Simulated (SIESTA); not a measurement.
Crystal: BPO4.

```
P O B
1.0
    -2.16600    2.16600    3.32000
     2.16600   -2.16600    3.32000
     2.16600    2.16600   -3.32000
P O B
1 4 1
Direct
  0.00000 0.00000 0.00000
  0.00700 0.60900 0.87800
  0.87100 0.99300 0.60200
  0.73100 0.12900 0.12200
  0.39100 0.26900 0.39800
  0.75000 0.25000 0.50000
```

Base run:

```yaml
Program: SIESTA 5.4.2
Functional: PBE
Potentials_or_basis: PseudoDojo 0.4 standard (PBE files)
Basis: DZP (energy shift 0.003 Ry)
Grid_cutoff: 800 Ry
Energy_shift: 0.003 Ry
k_mesh: 9 × 9 × 9
Occupations: fermi-dirac, width 0.05 eV
Spin: no spin polarisation
```

Its results: band gap on the k mesh 7.93 eV, indirect (least direct gap 8.11 eV); pressure 10.0 GPa; largest force 1.316 eV/Å.

The run is repeated on the same cell with these changes: functional from PBE to PBEsol; potentials or basis from PseudoDojo 0.4 standard (PBE files) to PseudoDojo 0.4 standard (PBEsol files). What comes out?

Band gap on the k mesh 7.85 eV, indirect (least direct gap 8.04 eV); pressure 6.2 GPa; largest force 1.311 eV/Å.

Caveats: the basis of atomic orbitals isn't converged, which shifts pressures, moduli and gaps; forces of over 1 eV/Å show positions far from the minimum, so gaps and moduli don't describe the material at rest; an odd mesh through Γ misses points on the zone boundary, where band edges often lie (some runs).

Wall time of the runs with 6 atoms in the input: PBEsol band structure, 84 s on one thread of Arm Neoverse V2; PBE single point, 1.7 min on one thread of Arm Neoverse V1. Launch command of the longer: `siesta < BPO4.fdf > BPO4.out 2>&1`. The times give a sense of scale, and aren't a controlled comparison. The hosts were shared, so the times are rough.
